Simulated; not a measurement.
CuO:

```
Cu O
1.0
     2.34465   -1.71340    0.00000
     2.34465    1.71340    0.00000
    -0.86055    0.00000    5.05944
Cu O
2 2
Cartesian
  1.1723 0.8457 0.0000
  0.7420 -0.8457 2.5297
  2.0724 -0.2841 1.2836
  1.6421 0.2841 3.8133
```

```yaml
Program: an electronic-structure code
Task: relaxation of cell and atoms
Functional: PBEsol
Potentials_or_basis: built-in PAW
Cutoff: "420 eV (not typed: the program's choice for these potentials)"
k_mesh: 10 × 10 × 5
Occupations: fermi-dirac, width 0.05 eV
Spin: no spin polarisation
Hubbard_terms: Cu d U = 4.5 eV
```

At the start: volume 10.16 Å³/atom.

Q: How do energy, volume and symmetry change on relaxing?

A: It ends after 27 steps and the volume is 10.82 Å³/atom (+6.5 %); space group P4_2/mmc (No. 131, to 0.05 Å).

Step by step:
| step | energy change (eV) | largest force (eV/Å) | volume (Å³) |
| --- | --- | --- | --- |
| 1 | 0.0000 | 0.7839 | 40.65 |
| 2 | -0.0303 | 0.5969 | 40.86 |
| 3 | -0.0778 | 0.1152 | 41.27 |
| 4 | -0.0815 | 0.0118 | 42.11 |
| 5 | -0.0838 | 0.0092 | 41.87 |
| 6 | -0.0847 | 0.0010 | 41.99 |
| 7 | -0.0847 | 0.0001 | 42.01 |
| 8 | -0.1036 | 0.0013 | 42.01 |
| 9 | -0.1106 | 0.0016 | 42.53 |
| 10 | -0.1108 | 0.0141 | 42.94 |
| 11 | -0.1114 | 0.0011 | 42.84 |
| 12 | -0.1114 | 0.0001 | 42.85 |
| 13 | -0.1215 | 0.0008 | 42.85 |
| 14 | -0.1243 | 0.0025 | 43.05 |
| 15 | -0.1242 | 0.0081 | 43.19 |
| 16 | -0.1244 | 0.0005 | 43.17 |
| 17 | -0.1282 | 0.0018 | 43.17 |
| 18 | -0.1290 | 0.0013 | 43.24 |
| 19 | -0.1290 | 0.0010 | 43.26 |
| 20 | -0.1300 | 0.0014 | 43.26 |
| 21 | -0.1303 | 0.0012 | 43.27 |
| 22 | -0.1305 | 0.0014 | 43.27 |
| 23 | -0.1305 | 0.0003 | 43.29 |
| 24 | -0.1306 | 0.0006 | 43.28 |
| 25 | -0.1306 | 0.0007 | 43.28 |
| 26 | -0.1306 | 0.0000 | 43.28 |
| 27 | -0.1306 | 0.0000 | 43.28 |

Final structure:
```
Cu O
1.0
     2.05677   -2.05137    0.16219
     2.05677    2.05137    0.16219
    -0.40490    0.00000    5.09721
Cu O
2 2
Direct
  0.99425 0.49425 0.00185
  0.49425 0.99425 0.50185
  0.49441 0.49409 0.25185
  0.49409 0.49441 0.75185
```

Caveat: the plane-wave basis is chosen anew once the cell has moved, so the energies of steps on either side of that aren't comparable; the pressure holds a Pulay correction of +0.7 GPa for the finite cutoff; the run has no spin polarisation; U without spin polarisation on a metal has little footing; the PAW data sets come from PBE, with cores solved anew for the run's functional, which leaves a small shift of forces and pressure.

Run time: the PBEsol+U cell relaxation behind this (4 atoms in its input) took 4.8 min of wall time on 2 threads of Arm Neoverse V1, with a peak memory of 0.51 GiB. Launch command: `dft run input.yaml --threads 2 --pin off --max-ram 5632MiB --backend cpu --events-out ev --progress --plain --runs-dir out`. The host was shared, and the program was a development build.
